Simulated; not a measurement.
# Ti2C: one contact scaled

The task here is to estimate one member of a computed series from the others.

Computed with an electronic-structure code (DFT r²SCAN, with the methods named in each step, unless a step's input says otherwise).

5 further runs of the same task are left out: 5 that didn't finish.

**The starting structure**

It takes space group R-3m (No. 166, trigonal). The conventional cell has a = 3.081 Å, b = 3.081 Å, c = 14.441 Å, α = 90.00°, β = 90.00°, γ = 120.00°. Around Ti (site symmetry 3m) lie 3 C at 2.11 Å. C (site symmetry -3m) has 6 Ti at 2.11 Å as nearest neighbours.

Structure file:

```xyz
3
Lattice="1.5407 0.8895 4.8138 -1.5407 0.8895 4.8138 0.0000 -1.7790 4.8138" Properties=species:S:1:pos:R:3 pbc="T T T"
Ti    0.0000    0.0000    3.5453
Ti    0.0000    0.0000   10.8960
C     0.0000    0.0000    7.2207
```

Atoms are numbered in the order of the input: Ti1, Ti2, C3.

The first run:

Contents of input.yaml:

```yaml
crystal:
  lattice:
    - [1.540698181, 0.8895225095, 4.8137698526]
    - [-1.540698181, 0.8895225095, 4.8137698526]
    - [0.0, -1.779045019, 4.8137698526]
  atoms:
    - { symbol: Ti, position: [0.24549783, 0.24549783, 0.24549783] }
    - { symbol: Ti, position: [0.75450217, 0.75450217, 0.75450217] }
    - { symbol: C, position: [0.5, 0.5, 0.5] }
kpoints:
  mp_grid: { grid: [11, 11, 11] }
scf:
  occupations: { method: fermi_dirac, width: 0.05 }
hamiltonian:
  xc: r2scan
  pseudopotentials: { kind: all_electron, lapw: { basis_error: 0.001 } }
output:
  forces: true
  stress: true
  eigenvalues: true
  populations: true
```

Command:

```console
> dft run input.yaml --threads 1 --pin off --max-ram 3072MiB --backend cpu --events-out ev --progress --plain --runs-dir out
```

Steps of the session up to this table: The bond as given, LAPW; Shortest bond scaled by 1, crystal datasets; Shortest bond scaled by 1.1, LAPW; Shortest bond scaled by 0.94, LAPW.

One of the session's tables, all rows but one given; the rest of the session is left out.

```
             method  length (Å)  F from the given length (eV/cell)  force along the bond (eV/Å)  pressure (GPa)  largest force (eV/Å)
               LAPW       1.985                              0.087                        1.492            1.89                 1.600
               LAPW       2.112                              0.000                       -0.027           -0.48                 0.101
               LAPW       2.323                              0.192                       -1.641           -1.09                 1.933
                PAW       1.225                             12.346                       46.494           78.21                47.191
                PAW       1.478                              4.252                       19.927           39.53                20.297
                PAW       1.985                              0.087                        1.493            1.91                 1.599
                PAW       2.112                              0.000                       -0.026           -0.47                 0.097
                PAW       2.323                                  ?                            ?               ?                     ?
PAW (source dft)       1.225                                  –                       47.832           80.42                48.519
   crystal datasets       2.112                                  –                       -0.027           -0.47                 0.101
```

Q: Estimate the row for PAW, 2.323 from the others.

The run gave: F from the given length (eV/cell): 0.192; force along the bond (eV/Å): -1.639; pressure (GPa): -1.07; largest force (eV/Å): 1.932.

To keep in mind: Rows by PAW come from runs of the same series that aren't printed here. Warnings in the runs' records: crystal datasets made.

Cost: 10 timed runs behind this (inputs of 3 atoms) took 16 s to 5.6 min of wall time each (median 68 s), on one thread of Arm Neoverse V1. The hosts were shared, and the program was a development build.
